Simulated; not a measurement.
**Run on GdSe (Fm-3m) — parallel moments**

Method: DFT, PBE, all-electron LAPW, scalar-relativistic.

Command: `dft run input.yaml --threads 2 --pin off --max-ram 6144MiB --backend cpu --events-out ev --progress --plain --runs-dir out`

```yaml
crystal:
  lattice:
    - [0.0, 2.8855, 2.8855]
    - [-2.8855, 2.8855, 0.0]
    - [-2.8855, -2.8855, 5.771]
  atoms:
    - { symbol: Gd, position: [0.0, 0.0, 0.0], spin: 7.0 }
    - { symbol: Gd, position: [0.0, 0.5, 0.5], spin: 7.0 }
    - { symbol: Se, position: [0.5, 0.25, 0.75] }
    - { symbol: Se, position: [0.5, 0.75, 0.25] }
magnetization:
  spin_polarized: true
kpoints:
  mp_grid: { grid: [9, 9, 9] }
scf:
  occupations: { method: fermi_dirac, width: 0.03 }
hamiltonian:
  xc: pbe
  pseudopotentials: { kind: all_electron, lapw: { basis_error: 0.001 } }
output:
  forces: true
  stress: true
  eigenvalues: true
  populations: true
```

Output:

```
Gd: projections on atomic orbitals take those of the free atom 1s2 2s2 2p6 3s2 3p6 3d10 4s2 4p6 4d10 4f7 5s2 5p6 5d1 6s2, of charge +0.00 (hamiltonian.pseudopotentials.projection_atoms)
Se: projections on atomic orbitals take those of the free atom 1s2 2s2 2p6 3s2 3p6 3d10 4s2 4p4, of charge +0.00 (hamiltonian.pseudopotentials.projection_atoms)
LAPW: plane waves up to 7.734 Å⁻¹, error target 1.0e-3 eV per atom; small_component_spin mean_spin; Se in spheres of 1.347 Å, 24 of its electrons in bands, Dirac shells []; Gd in spheres of 1.538 Å, 34 of its electrons in bands, Dirac shells [] (how accurate: hamiltonian.pseudopotentials.lapw.basis_error, Limitations)
Engine: dft
Pseudopotentials: kind: all_electron
Pseudopotential: Gd, LAPW, valence charge 34, lapw/all_electron/scalar/gaussian/Gd, Koelling and Harmon's equation, gaussian nucleus
Pseudopotential: Se, LAPW, valence charge 24, lapw/all_electron/scalar/gaussian/Se, Koelling and Harmon's equation, gaussian nucleus
Functional definition: PBE
  parameter kappa = 0.804
  parameter beta = 0.06672455060314922
  exchange = pbe_x(kappa = kappa, mu = beta*pi^2/3)
  correlation = pbe_c(beta = beta)
Crystal: 4 atoms, lattice volume = 96.100 Å³
Basis set: ecut = 227.88484304015776 eV, 707 PW (Γ), exchange–correlation at level 2
Bands: 78, of which v1, the nominal top of the filled ones, is band 58 counted from 1 (57 counted from 0)
Symmetry: 24 space group operations
Space group: Fm-3m (ITA 225), of the structure as read, at distance tolerance 4.6e-5 Å
Magnetic group: BNS 225.116 (UNI 1618), of the structure as read, at distance tolerance 4.6e-5 Å
k-points: 85 of 729
Non-local potential: Gd, projectors of the file, none
Non-local potential: Se, projectors of the file, none
Initial density: superposition of atomic densities (chi_scale 0.1, normalization cell, long waves kept (reshape's long-wave potential 0.00 eV rms))
Starting moments: Σ|m| = 14 μB on 2 of 4 sites
Initial wavefunctions: plane waves of lowest kinetic energy (no species holds an atomic orbital)
[...]
--- Forces (eV/Å), atoms counted from 1 ---
  atom   1  Gd    -0.00000000     0.00000000     0.00000000
  atom   2  Gd    -0.00000000    -0.00000000     0.00000000
  atom   3  Se    -0.00000000    -0.00000000     0.00000000
  atom   4  Se    -0.00000000    -0.00000000     0.00000000
  max |Σ_I F_I| component: 2.05e-28 eV/Å
--- Stress (GPa, compression-positive) ---
        3.292754      -0.007592       0.007592
       -0.007592       3.292754       0.007592
        0.007592       0.007592       3.292754
  P = ⅓ Tr σ = 3.2928 GPa (32.928 kbar)
--- Band table (eV; the first three rows and the last of 170) ---
  k-point 0 ↑: bands = ["-255.7531", "-255.7531", "-255.7531", "-255.7531", "-255.7528", "-255.7528", "-193.1069", "-193.1069", "-132.5742", "-132.5742", "-132.5741", "-132.5741", "-132.5741", "-132.5741", "-127.3197", "-127.3197", "-127.3197", "-127.3197", "-127.3156", "-127.3156", "-127.3156", "-127.3156", "-127.3155", "-127.3155", "-32.8007", "-32.8007", "-32.8007", "-32.8007", "-32.7894", "-32 …
  k-point 1 ↑: bands = ["-255.7531", "-255.7531", "-255.7531", "-255.7531", "-255.7528", "-255.7528", "-193.1069", "-193.1069", "-132.5742", "-132.5742", "-132.5741", "-132.5741", "-132.5741", "-132.5741", "-127.3197", "-127.3197", "-127.3197", "-127.3197", "-127.3156", "-127.3156", "-127.3156", "-127.3156", "-127.3155", "-127.3155", "-32.8007", "-32.8007", "-32.8007", "-32.8007", "-32.7894", "-32 …
  k-point 2 ↑: bands = ["-255.7531", "-255.7531", "-255.7531", "-255.7531", "-255.7528", "-255.7528", "-193.1069", "-193.1069", "-132.5742", "-132.5742", "-132.5741", "-132.5741", "-132.5741", "-132.5741", "-127.3197", "-127.3197", "-127.3197", "-127.3197", "-127.3156", "-127.3156", "-127.3156", "-127.3156", "-127.3155", "-127.3155", "-32.8007", "-32.8007", "-32.8007", "-32.8007", "-32.7894", "-32 …
  k-point 84 ↓: bands = ["-249.9529", "-249.9529", "-249.9529", "-249.9529", "-249.9528", "-249.9528", "-193.1104", "-193.1104", "-132.5782", "-132.5782", "-132.5780", "-132.5780", "-132.5780", "-132.5780", "-121.5732", "-121.5732", "-121.5732", "-121.5732", "-121.5698", "-121.5698", "-121.5698", "-121.5698", "-121.5697", "-121.5697", "-32.8063", "-32.8063", "-32.8059", "-32.8059", "-32.7952", "-3 …
--- Löwdin populations: 4 sites ---
  site symbol       q [e]    m [muB]
     0     Gd     63.7797     6.8485
     1     Gd     63.7797     6.8485
     2     Se     34.1529    -0.0364
     3     Se     34.1529    -0.0364
  spilling = 0.000689 (of n_electrons = 196.000000)
```

populations.tsv:

```
# site	symbol	l	j	q_up	q_dn
# orbitals = lowdin
# n_electrons = 196.000000
# spilling = 0.000689
# projection_atom_Gd: 1s2 2s2 2p6 3s2 3p6 3d10 4s2 4p6 4d10 4f7 5s2 5p6 5d1 6s2
# projection_atom_Se: 1s2 2s2 2p6 3s2 3p6 3d10 4s2 4p4
0	Gd	0_1S	-	1.000000	1.000000
0	Gd	0_2S	-	0.999994	0.999994
0	Gd	0_3S	-	0.999927	0.999925
0	Gd	0_4S	-	0.999201	0.999204
0	Gd	0_5S	-	0.985709	0.988257
0	Gd	0_6S	-	0.207558	0.199579
0	Gd	1_2P	-	3.000000	3.000000
0	Gd	1_3P	-	2.999999	2.999999
0	Gd	1_4P	-	2.999956	2.999958
0	Gd	1_5P	-	2.993772	2.988425
0	Gd	2_3D	-	4.999999	4.999998
0	Gd	2_4D	-	4.999974	4.999951
0	Gd	2_5D	-	1.138205	1.037863
0	Gd	3_4F	-	6.989770	0.252434
1	Gd	0_1S	-	1.000000	1.000000
1	Gd	0_2S	-	0.999994	0.999994
1	Gd	0_3S	-	0.999927	0.999925
1	Gd	0_4S	-	0.999201	0.999204
1	Gd	0_5S	-	0.985709	0.988257
1	Gd	0_6S	-	0.207558	0.199579
1	Gd	1_2P	-	3.000000	3.000000
1	Gd	1_3P	-	2.999999	2.999999
1	Gd	1_4P	-	2.999956	2.999958
1	Gd	1_5P	-	2.993772	2.988425
1	Gd	2_3D	-	4.999999	4.999998
1	Gd	2_4D	-	4.999974	4.999951
1	Gd	2_5D	-	1.138205	1.037863
1	Gd	3_4F	-	6.989770	0.252434
2	Se	0_1S	-	0.999994	0.999994
2	Se	0_2S	-	0.999724	0.999722
2	Se	0_3S	-	0.994279	0.994223
2	Se	0_4S	-	0.814266	0.817145
2	Se	1_2P	-	2.999996	2.999996
2	Se	1_3P	-	2.998908	2.998880
2	Se	1_4P	-	2.251610	2.285286
2	Se	2_3D	-	4.999433	4.999395
3	Se	0_1S	-	0.999994	0.999994
3	Se	0_2S	-	0.999724	0.999722
3	Se	0_3S	-	0.994279	0.994223
[...]
```

Site moments (μB): Gd1 6.81, Gd2 6.81, Se3 -0.03, Se4 -0.03. Cell moment 13.60 μB.

The magnetic group in the log treats spin as a scalar label, without spin–orbit coupling.

The program warned that a lower magnetic state may exist. Without U a semilocal functional puts the f levels too near the Fermi level, which can change moments and the order of magnetic states; site and cell moments are spin moments. Spin–orbit coupling is left out although heavy atoms are present. With open f shells a run can end in a state that isn't the lowest. The state reached may lie above the lowest one, so it isn't offered as the ground state. None of this fixes the real material's magnetic order: only patterns that fit the cell were computed, at zero temperature, with a functional that can overstate moments.

It took 2.7 min on 2 threads of Arm Neoverse V2 (shared host), peak memory 1.7 GiB.
